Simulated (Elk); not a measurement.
## Ag: equation of state with LDA

The system is Ag.

```
Ag
1.0
     2.93000    0.00000    0.00000
    -1.46500    2.53745    0.00000
     0.00000    0.00000    4.79000
Ag
2
Direct
  0.66667 0.33333 0.75000
  0.33333 0.66667 0.25000
```

This isn't the form of Ag at room conditions, which is fcc.

```
Program             : Elk 11.2.3 (patched build)
Task                : equation of state
Functional          : LDA
Potentials or basis : APW+lo converged
rgkmax              : 10
k mesh              : 10 × 10 × 6
Occupations         : fermi-dirac, width 0.05 eV
Spin                : no spin polarisation
Muffin-tin radii    : Ag 2.6 bohr
gmaxvr              : 20
lmaxapw             : 10
lmaxo               : 10
nrmtscf             : 1.5
nxlo                : 2
lorbcnd             : yes
nempty              : 8
epspot              : 1e-06
epsengy             : 1e-05
maxscl              : 120
tforce              : yes
```

| Item | Value |
| --- | --- |
| Equilibrium volume | 16.07 Å³/atom (rough: see the caveat) |
| Bulk modulus at fixed shape and positions | 137 GPa (rough) |

Energy against volume, from the lowest point:
| volume (Å³/atom) | energy (meV/atom) |
| --- | --- |
| 16.738 | 0.00 |
| 17.094 | 13.53 |
| 17.450 | 31.48 |
| 17.806 | 53.18 |
| 18.162 | 78.17 |
| 18.518 | 105.90 |
| 18.875 | 135.99 |

All runs of the series together: 11 min on 2 threads of Arm Neoverse V1, with other jobs on the host.

Caveat: the minimum lies near or beyond the end of the volumes run; the cell was scaled at fixed shape and fractional positions, which overstates the stiffness of a crystal with free parameters, most of all of layers and chains.
